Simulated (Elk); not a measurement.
# A series in volume per atom on Si

All-electron APW+lo DFT of a crystal at fixed atoms; charges and moments inside the muffin-tin spheres and between them, moments signed along the start. The results are calculated, by Elk 11.2.3 patched.

Cell of the first row (space group Imma, No. 74):
```
cell vectors (Å)
  -2.2050     2.3201     1.2490
   2.2050    -2.3201     1.2490
   2.2050     2.3201    -1.2490
atoms (fractions of the cell vectors)
Si  0.80700  0.55700  0.25000
Si  0.19300  0.44300  0.75000
```

Settings of every row: method all-electron APW+lo; functional PBE; relativity scalar; k mesh 15x15x15; filling fermi-dirac; smearing width 0.0544 eV; radius times cutoff 8; density cutoff 16 1/bohr; wave l max 10; potential l max 7; inner l max 3; radial mesh scale 2; empty states per atom 8; radial step 4; loop limit 120; point nuclei yes; added local orbitals Si d.

Atom:
| element | start moment (sign of the seed field) | sphere radius (Å) |
| --- | --- | --- |
| Si | 0 | 1.0954 |
| Si | 0 | 1.0954 |

| row | volume per atom (Å³) | interstitial charge (electrons) |
| --- | --- | --- |
| 1 | 12.78 | 3.8829 |
| 2 | 13.051 | 3.9333 |
| 3 | 13.323 | 3.9808 |
| 4 | 13.459 | 4.0036 |
| 5 | 13.595 | 4.0256 |
| 6 | 13.731 | 4.0471 |
| 7 | 13.867 | 4.0679 |
| 8 | 14.139 | 4.1078 |
| 9 | 14.411 | ? |

Question: what interstitial charge should row 9 give?

Worked fit of interstitial charge. Take t = volume per atom − 13, in Å³. The shown rows have t = -0.22, 0.051, 0.323, 0.459, 0.595, 0.731, 0.867, 1.139. Least squares give interstitial charge = 3.92389 + 0.18177 × t − 0.017917 × t² electrons; a straight line predicts inner rows, each left out in turn, worse (root mean square 0.0025 against 0.00015 electrons). The rows lie off it by -0.0001, 0.0002, 0.0001, 0.0001, -0.0001, -0.0001, -0.0001, 0.0001. The withheld row has t = 1.411, so the fit gives 3.92389 + 0.18177 × (1.411) − 0.017917 × (1.411)² = 4.1447 electrons.

The calculation gave 4.1455 electrons. The fit lies 0.0008 electrons (0.3 % of the column's range) below it; its largest miss of a shown row is 0.0002 electrons. This row lies beyond the range of the fit.

Timing: 9 timed runs behind this (inputs of 2 atoms) took 2 to 4.1 min of wall time each (median 3.6 min), on one thread of Arm Neoverse N1 or Arm Neoverse V2. Launch command: `OMP_NUM_THREADS=1 elk`. The hosts were shared with other jobs.
